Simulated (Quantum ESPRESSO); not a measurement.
# SnSe (Pnma) in Quantum ESPRESSO: a series of runs, part 2 of 2

Quantum ESPRESSO 7.5.

## 3. Band structure, PBE

pw.in reads:

```
&CONTROL
  calculation = 'scf'
  prefix = 'pwscf'
  outdir = './tmp'
  pseudo_dir = './pseudo'
  tprnfor = .true.
  tstress = .true.
  disk_io = 'low'
/
&SYSTEM
  ibrav = 0
  nat = 8
  ntyp = 2
  ecutwfc = 45
  ecutrho = 360
  nbnd = 52
  occupations = 'smearing'
  smearing = 'fd'
  degauss = 0.00367493
/
&ELECTRONS
  conv_thr = 1.6d-09
  electron_maxstep = 120
  mixing_beta = 0.5
/
ATOMIC_SPECIES
Sn   118.7100 sn_pbe_v1.4.uspp.F.UPF
Se    78.9710 se_pbe_v1.uspp.F.UPF
CELL_PARAMETERS bohr
  21.5806723432    0.0000000000    0.0000000000
   0.0000000000    7.9179524622    0.0000000000
   0.0000000000    0.0000000000    8.4281785158
ATOMIC_POSITIONS bohr
Sn    18.9262496450    5.9384643466    7.6612142709
Sn    13.4447588698    1.9794881155    3.4471250130
Sn     8.1359134734    5.9384643466    4.9810535029
Sn     2.6544226982    1.9794881155    0.7669642449
Se    13.8763723167    5.9384643466    8.2933276596
Se    18.4946361981    1.9794881155    4.0792384017
Se     3.0860361451    5.9384643466    4.3489401142
Se     7.7043000265    1.9794881155    0.1348508563
K_POINTS automatic
3 6 6 0 0 0
```

bands.in reads:

```
&CONTROL
  calculation = 'bands'
  prefix = 'pwscf'
  outdir = './tmp'
  pseudo_dir = './pseudo'
  disk_io = 'low'
  verbosity = 'high'
/
&SYSTEM
  ibrav = 0
  nat = 8
  ntyp = 2
  ecutwfc = 45
  ecutrho = 360
  nbnd = 52
  occupations = 'smearing'
  smearing = 'fd'
  degauss = 0.00367493
/
&ELECTRONS
  conv_thr = 1d-08
  electron_maxstep = 120
  mixing_beta = 0.5
  diago_full_acc = .true.
/
ATOMIC_SPECIES
Sn   118.7100 sn_pbe_v1.4.uspp.F.UPF
Se    78.9710 se_pbe_v1.uspp.F.UPF
CELL_PARAMETERS bohr
  21.5806723432    0.0000000000    0.0000000000
   0.0000000000    7.9179524622    0.0000000000
   0.0000000000    0.0000000000    8.4281785158
ATOMIC_POSITIONS bohr
Sn    18.9262496450    5.9384643466    7.6612142709
Sn    13.4447588698    1.9794881155    3.4471250130
Sn     8.1359134734    5.9384643466    4.9810535029
Sn     2.6544226982    1.9794881155    0.7669642449
Se    13.8763723167    5.9384643466    8.2933276596
Se    18.4946361981    1.9794881155    4.0792384017
Se     3.0860361451    5.9384643466    4.3489401142
Se     7.7043000265    1.9794881155    0.1348508563
K_POINTS crystal
60
 0.0000000000  0.0000000000  0.0000000000 1
 0.0000000000  0.0833333333  0.0000000000 1
 0.0000000000  0.1666666667  0.0000000000 1
 0.0000000000  0.2500000000  0.0000000000 1
 0.0000000000  0.3333333333  0.0000000000 1
 0.0000000000  0.4166666667  0.0000000000 1
 0.0000000000  0.5000000000  0.0000000000 1
 0.0000000000  0.5000000000  0.1000000000 1
 0.0000000000  0.5000000000  0.2000000000 1
 0.0000000000  0.5000000000  0.3000000000 1
 0.0000000000  0.5000000000  0.4000000000 1
 0.0000000000  0.5000000000  0.5000000000 1
 0.0000000000  0.4166666667  0.5000000000 1
 0.0000000000  0.3333333333  0.5000000000 1
 0.0000000000  0.2500000000  0.5000000000 1
 0.0000000000  0.1666666667  0.5000000000 1
 0.0000000000  0.0833333333  0.5000000000 1
 0.0000000000  0.0000000000  0.5000000000 1
 0.0000000000  0.0000000000  0.4000000000 1
 0.0000000000  0.0000000000  0.3000000000 1
 0.0000000000  0.0000000000  0.2000000000 1
 0.0000000000  0.0000000000  0.1000000000 1
 0.0000000000  0.0000000000  0.0000000000 1
 0.2500000000  0.0000000000  0.0000000000 1
 0.5000000000  0.0000000000  0.0000000000 1
 0.5000000000  0.0833333333  0.0000000000 1
 0.5000000000  0.1666666667  0.0000000000 1
 0.5000000000  0.2500000000  0.0000000000 1
 0.5000000000  0.3333333333  0.0000000000 1
 0.5000000000  0.4166666667  0.0000000000 1
 0.5000000000  0.5000000000  0.0000000000 1
 0.5000000000  0.5000000000  0.0833333333 1
 0.5000000000  0.5000000000  0.1666666667 1
 0.5000000000  0.5000000000  0.2500000000 1
 0.5000000000  0.5000000000  0.3333333333 1
 0.5000000000  0.5000000000  0.4166666667 1
 0.5000000000  0.5000000000  0.5000000000 1
 0.5000000000  0.4285714286  0.5000000000 1
 0.5000000000  0.3571428571  0.5000000000 1
 0.5000000000  0.2857142857  0.5000000000 1
 0.5000000000  0.2142857143  0.5000000000 1
 0.5000000000  0.1428571429  0.5000000000 1
 0.5000000000  0.0714285714  0.5000000000 1
 0.5000000000  0.0000000000  0.5000000000 1
 0.5000000000  0.0000000000  0.4285714286 1
 0.5000000000  0.0000000000  0.3571428571 1
 0.5000000000  0.0000000000  0.2857142857 1
 0.5000000000  0.0000000000  0.2142857143 1
 0.5000000000  0.0000000000  0.1428571429 1
 0.5000000000  0.0000000000  0.0714285714 1
 0.5000000000  0.0000000000  0.0000000000 1
 0.0000000000  0.0000000000  0.5000000000 1
 0.2500000000  0.0000000000  0.5000000000 1
 0.5000000000  0.0000000000  0.5000000000 1
 0.5000000000  0.5000000000  0.0000000000 1
 0.2500000000  0.5000000000  0.0000000000 1
 0.0000000000  0.5000000000  0.0000000000 1
 0.0000000000  0.5000000000  0.5000000000 1
 0.2500000000  0.5000000000  0.5000000000 1
 0.5000000000  0.5000000000  0.5000000000 1
```

Potentials or basis: GBRV 1.5 PBE.

The run is started by

```
> OMP_NUM_THREADS=1 mpirun -n 2 pw.x -nk 2 -in pw.in > pw.out
> OMP_NUM_THREADS=1 mpirun -n 2 pw.x -nk 2 -in bands.in > bands.out
```

pw.out:

```text
This program is part of the open-source Quantum ESPRESSO suite
     for quantum simulation of materials; please cite
[... 6 lines left out ...]
     using ibrav=0 with symmetry is DISCOURAGED, use correct ibrav instead

     K-points division:     npool     =       2
     Subspace diagonalization in iterative solution of the eigenvalue problem:
     a serial algorithm will be used

     G-vector sticks info
     --------------------
     sticks:   dense  smooth     PW     G-vecs:    dense   smooth      PW
     Sum        4881    2441    719               165939    58655    9321

     Using Slab Decomposition

     bravais-lattice index     =            0
     lattice parameter (alat)  =      21.5807  a.u.
     unit-cell volume          =    1440.1628 (a.u.)^3
     number of atoms/cell      =            8
[... 509 lines left out ...]
    10.5845  10.5845  10.7738  10.7738  12.7112  12.7112  12.7176  12.7176
    14.1827  14.1827  14.3541  14.3541

     the Fermi energy is     8.2477 ev

!    total energy              =    -811.61961218 Ry
     estimated scf accuracy    <          9.1E-11 Ry
     smearing contrib. (-TS)   =      -0.00000861 Ry
     internal energy E=F+TS    =    -811.61960356 Ry

     The total energy is F=E-TS. E is the sum of the following terms:
     one-electron contribution =    -263.01413987 Ry
     hartree contribution      =     181.10529134 Ry
     xc contribution           =    -290.79087871 Ry
     ewald contribution        =    -438.91987632 Ry

     convergence has been achieved in  11 iterations

     Forces acting on atoms (cartesian axes, Ry/au):

     atom    1 type  1   force =     0.01234357    0.00000000   -0.00061067
     atom    2 type  1   force =    -0.01234357    0.00000000   -0.00061067
     atom    3 type  1   force =     0.01234357    0.00000000    0.00061067
     atom    4 type  1   force =    -0.01234357    0.00000000    0.00061067
     atom    5 type  2   force =    -0.01030485    0.00000000    0.00096387
     atom    6 type  2   force =     0.01030485    0.00000000    0.00096387
     atom    7 type  2   force =    -0.01030485    0.00000000   -0.00096387
     atom    8 type  2   force =     0.01030485    0.00000000   -0.00096387

     Total force =     0.032240     Total SCF correction =     0.000056

     Computing stress (Cartesian axis) and pressure

          total   stress  (Ry/bohr**3)                   (kbar)     P=       14.75
   0.00022552   0.00000000   0.00000000           33.17        0.00        0.00
   0.00000000   0.00004458   0.00000000            0.00        6.56        0.00
   0.00000000   0.00000000   0.00003068            0.00        0.00        4.51

=------------------------------------------------------------------------------=
   JOB DONE.
=------------------------------------------------------------------------------=
```

It took 12 min on 2 MPI ranks of Arm Neoverse V1, shared host; peak memory 0.94 GiB.

What came out:

```yaml
Free_energy: -11042.6474 eV
Largest_force: 0.318 eV/Å
Band_gap_on_the_k_mesh: 0.54 eV, indirect (least direct gap 0.71 eV)
Band_gap_along_the_path: 0.62 eV, indirect (least direct gap 0.71 eV)
```

Forces in eV/Å, atoms in the order of the input:
```
Sn   0.317  0.000 -0.016
Sn  -0.317  0.000 -0.016
Sn   0.317  0.000  0.016
Sn  -0.317  0.000  0.016
Se  -0.265  0.000  0.025
Se   0.265  0.000  0.025
Se  -0.265  0.000 -0.025
Se   0.265  0.000 -0.025
```

Levels at the corners of the path, in eV from the valence-band top:
| point | band 38 | band 39 | band 40 | band 41 | band 42 | band 43 |
| --- | --- | --- | --- | --- | --- | --- |
| Γ | -1.11 | -0.70 | -0.48 | 0.87 | 3.04 | 3.12 |
| X | -0.94 | -0.67 | -0.67 | 0.99 | 0.99 | 1.47 |
| S | -2.17 | -1.44 | -1.44 | 2.94 | 2.94 | 3.20 |
| Y | -0.70 | -0.23 | -0.23 | 1.34 | 1.34 | 1.66 |
| Γ | -1.11 | -0.70 | -0.48 | 0.87 | 3.04 | 3.12 |
| Z | -1.75 | -0.55 | -0.55 | 2.72 | 2.72 | 2.91 |
| U | -0.93 | -0.93 | -0.93 | 1.48 | 1.48 | 1.48 |
| R | -1.45 | -1.45 | -1.45 | 2.70 | 2.70 | 2.70 |
| T | -0.47 | -0.21 | -0.21 | 1.33 | 1.33 | 1.68 |
| Z | -1.75 | -0.55 | -0.55 | 2.72 | 2.72 | 2.91 |
| Y | -0.70 | -0.23 | -0.23 | 1.34 | 1.34 | 1.66 |
| T | -0.47 | -0.21 | -0.21 | 1.33 | 1.33 | 1.68 |
| U | -0.93 | -0.93 | -0.93 | 1.48 | 1.48 | 1.48 |
| X | -0.94 | -0.67 | -0.67 | 0.99 | 0.99 | 1.47 |
| S | -2.17 | -1.44 | -1.44 | 2.94 | 2.94 | 3.20 |
| R | -1.45 | -1.45 | -1.45 | 2.70 | 2.70 | 2.70 |

Caveat: the cutoff is too short for stress, so the log's stress isn't used; the cutoff lies well under what these potentials need, so the values aren't converged; spin-orbit coupling is left out, which moves the levels of the heavy elements.

## 4. How close it comes

Step 2. Measured gap of SnSe: 0.99 eV (indirect; 20 K; “Linear dichroism of the optical properties of SnS and SnSe van der Waals crystals”, 2024, arxiv:2409.17412). This calculation gives 0.90 eV (-0.09 eV). 2 values of this kind are on record (0.89 to 0.99 eV); this one was drawn at random. Spin-orbit coupling on Se, Sn is left out. The value is that of r2SCAN, without temperature or zero-point motion.

Step 3. The gap isn't set beside the deposited one, since this odd mesh misses points on the zone boundary.
